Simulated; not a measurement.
# MnH2O2 (Pyrochroite) (P-3m1): further runs, part 2 of 2

**3. Relaxation of cell and atoms, r2SCAN, collinear spin, ferromagnetic start**

Input file input.yaml:

```yaml
crystal:
  lattice:
    - [3.25, 0.0, 0.0]
    - [-1.625, 2.8145825623, 0.0]
    - [0.0, 0.0, 4.48]
  atoms:
    - { symbol: Mn, position: [0.0, 0.0, 0.0], spin: 4.0 }
    - { symbol: O, position: [0.6666666667, 0.3333333333, 0.774] }
    - { symbol: O, position: [0.3333333333, 0.6666666667, 0.226] }
    - { symbol: H, position: [0.6666666667, 0.3333333333, 0.554] }
    - { symbol: H, position: [0.3333333333, 0.6666666667, 0.446] }
hamiltonian:
  xc: r2scan
  pseudopotentials: { kind: paw }
magnetization:
  spin_polarized: true
kpoints:
  mp_grid: { grid: [9, 9, 6] }
scf:
  occupations: { method: fermi_dirac, width: 0.05 }
output:
  forces: true
  stress: true
  eigenvalues: true
relax:
  f_tol: 0.01
  max_steps: 40
  cell: { stress_tol: 0.05 }
```

Potentials or basis: built-in PAW.

Run with:

```sh
> dft run input.yaml --threads 2 --pin off --max-ram 5632MiB --backend cpu --events-out ev --progress --plain --runs-dir out
```

Standard output:

```text
Warning: RAYON_NUM_THREADS=2 ignored (pool sized by the plan → 2); use --threads N
Engine: dft, x86_64-unknown-linux-gnu
Pseudopotentials: kind: paw
Pseudopotential: Mn, paw, valence charge 15, recommended cutoff 500 eV (meta_gga), Mn.paw
Pseudopotential: O, paw, valence charge 6, recommended cutoff 500 eV (meta_gga), O.paw
Pseudopotential: H, paw, valence charge 1, recommended cutoff 500 eV (meta_gga), H.paw
Functional definition: r2SCAN
  parameter k0 = 0.174
  parameter k1 = 0.065
  parameter a1 = 4.9479
  exchange = r2scan_x(k0 = k0, k1 = k1, a1 = a1)
  correlation = r2scan_c
Crystal: 5 atoms, lattice volume = 40.980 Å³
Basis set: ecut = 500 eV, 1019 PW (Γ), exchange–correlation on 96×96×144 points (64 copies of the dense FFT grid, shifted against one another)
Bands: 22, of which v1, the nominal top of the filled ones, is band 15 counted from 1 (14 counted from 0)
Symmetry: 12 space group operations
Space group: P-3m1 (ITA 164), of the structure as read, at distance tolerance 3.4e-5 Å
Magnetic group: BNS 164.85 (UNI 1315), of the structure as read, at distance tolerance 3.4e-5 Å
k-points: 62 of 486
[... 153 lines left out ...]
  E_ewald      = -2138.753474
  E_core_change = -0.346925  (= ΣΔE_core)
  E_smearing   = -0.000000  (= −TS)
  E_closure    = -0.000000  (closes the sum)
  Σ components = -5074.789201   (vs F -5074.789201, Δ=0.00e0)
--- Forces (eV/Å), atoms counted from 1 ---
  atom   1  Mn     0.00000000    -0.00000000     0.00000000
  atom   2  O     -0.00000000    -0.00000000    -0.00025629
  atom   3  O      0.00000000     0.00000000     0.00025629
  atom   4  H     -0.00000000     0.00000000     0.00055756
  atom   5  H      0.00000000     0.00000000    -0.00055756
  max |Σ_I F_I| component: 7.23e-20 eV/Å
--- Stress (GPa, compression-positive) ---
        0.001458       0.000000       0.000000
        0.000000       0.001458      -0.000000
        0.000000      -0.000000      -0.008016
  P = ⅓ Tr σ = -0.0017 GPa (-0.017 kbar)
--- Band table (eV; the first three rows and the last of 124) ---
  k-point 0 ↑: bands = ["-77.3240", "-44.8593", "-44.8043", "-44.8043", "-15.0771", "-13.9889", "-2.8140", "0.4731", "1.5506", "1.5506", "3.6980", "3.6980", "4.6958", "4.6958", "4.8084", "6.8814", "6.8814", "8.2397", "12.3090", "16.7558", "20.5351", "20.5351"]
  k-point 1 ↑: bands = ["-77.3240", "-44.8593", "-44.8043", "-44.8043", "-15.0135", "-14.0694", "-2.6469", "0.1987", "1.5726", "1.5726", "3.6491", "3.6491", "4.6922", "4.6922", "4.7974", "6.9193", "6.9193", "8.6291", "12.3791", "16.4166", "20.0339", "20.5228"]
  k-point 2 ↑: bands = ["-77.3240", "-44.8593", "-44.8043", "-44.8043", "-14.8376", "-14.2789", "-2.1987", "-0.4421", "1.6188", "1.6188", "3.5513", "3.5513", "4.6842", "4.6842", "4.7763", "6.9933", "6.9933", "9.5802", "12.2200", "16.1780", "18.6496", "20.5352"]
  k-point 61 ↓: bands = ["-70.8154", "-38.4067", "-38.3445", "-38.3445", "-14.0967", "-14.0967", "-1.1511", "-1.1511", "2.1278", "2.5406", "2.5543", "2.5543", "10.6436", "10.7585", "10.7585", "11.9054", "11.9054", "14.7569", "14.7569", "14.8395", "18.0268", "18.5824"]
--- Relaxed structure (6 steps of the walk, 6 accepted, 2 SCFs on fresh bases) ---
  F+E_penalty+E_count = -5074.78920066 eV   max|allowed force component| = 5.576e-4 eV/Å   (the final SCF, on the basis selected at the relaxed cell)
  cell:  # Å, volume = 44.5135 Å³
    - [3.3217113345687723, 0.0, -4.8413608770077285e-34]
    - [-1.6608556672843862, 2.8766863997752674, -2.2735768611756945e-33]
    - [-6.673629762766896e-34, -4.0041778576601374e-33, 4.658407997806362]
  atoms:
    - { symbol: Mn, position: [5.146607239007148e-35, 1.3453714899572514e-34, -1.1616451848058978e-19] }
    - { symbol: O, position: [0.6666666666666667, 0.33333333333333337, 0.7704431440177094] }
    - { symbol: O, position: [0.33333333333333337, 0.6666666666666667, 0.22955685598229064] }
    - { symbol: H, position: [0.6666666666666667, 0.33333333333333337, 0.5635099647488543] }
    - { symbol: H, position: [0.33333333333333337, 0.6666666666666667, 0.43649003525114605] }
```

It took 2.9 min on 2 threads of Intel Xeon at 2.50GHz (Skylake/Cascade Lake), shared host; peak memory 0.57 GiB.

What came out:

- Free energy: -5074.7892 eV
- Relaxed volume: 8.90 Å³/atom
- Relaxed cell: a = 3.322 Å, b = 3.322 Å, c = 4.658 Å, α = 90.00°, β = 90.00°, γ = 120.00°
- Space group after relaxing (to 0.05 Å): P-3m1 (No. 164)
- Energy gained by relaxing: 26.1 meV/atom
- Ionic steps: 8
- Pressure after relaxing: 0.0 GPa
- Band gap on the k mesh: 1.21 eV, indirect (least direct gap 1.36 eV)
- Net moment: 5.00 μB per cell
- Absolute moment: 5.00 μB per cell
- Site moments: Mn +4.27; O +0.04; H +0.00 μB

The path:
```tsv
step	energy change (eV)	largest force (eV/Å)	volume (Å³)
1	0.0000	1.7692	40.98
2	-0.1165	0.4830	43.58
3	-0.1268	0.0760	44.31
4	-0.1269	0.0151	44.60
5	-0.1271	0.0051	44.50
6	-0.1306	0.0075	44.50
7	-0.1306	0.0005	44.51
8	-0.1306	0.0006	44.51
```

Final structure:
```
Mn O H
1.0
     3.32171    0.00000    0.00000
    -1.66086    2.87669    0.00000
     0.00000    0.00000    4.65841
Mn O H
1 2 2
Direct
  0.00000 0.00000 0.00000
  0.66667 0.33333 0.77044
  0.33333 0.66667 0.22956
  0.66667 0.33333 0.56351
  0.33333 0.66667 0.43649
```

Levels at points of the mesh, in eV from the valence-band top:
Spin up:
| k point | band 14 | band 15 | band 16 | band 17 | band 18 | band 19 | band 20 | band 21 |
| --- | --- | --- | --- | --- | --- | --- | --- | --- |
| (0.00, 0.00, 0.00) | -2.33 | -2.22 | -0.15 | -0.15 | 1.21 | 5.28 | 9.73 | 13.51 |
| (0.00, 0.00, -0.50) | -2.35 | -2.26 | 0.00 | 0.00 | 3.31 | 4.72 | 9.61 | 10.52 |
Spin down:
| k point | band 8 | band 9 | band 10 | band 11 | band 12 | band 13 | band 14 | band 15 | band 16 | band 17 |
| --- | --- | --- | --- | --- | --- | --- | --- | --- | --- | --- |
| (0.00, 0.00, 0.00) | -6.39 | -4.36 | -4.36 | -3.08 | -3.08 | 1.91 | 3.45 | 3.45 | 3.50 | 4.88 |
| (0.00, 0.00, -0.50) | -7.79 | -4.21 | -4.21 | -3.28 | -3.28 | 3.19 | 3.40 | 3.40 | 3.79 | 5.02 |

Caveat: the magnetic or orbital state may not be the lowest; odd divisions of the mesh miss points on the zone boundary, where band edges often lie, so the gap on the mesh can be too wide; the plane-wave basis is chosen anew once the cell has moved, so the energies of steps on either side of that aren't comparable; a cell with one magnetic atom can't hold antiferromagnetic order, which such compounds often take; the PAW data sets come from PBE, with cores solved anew for the run's functional, which leaves a small shift of forces and pressure. Zero-point motion and thermal expansion aren't in these numbers.
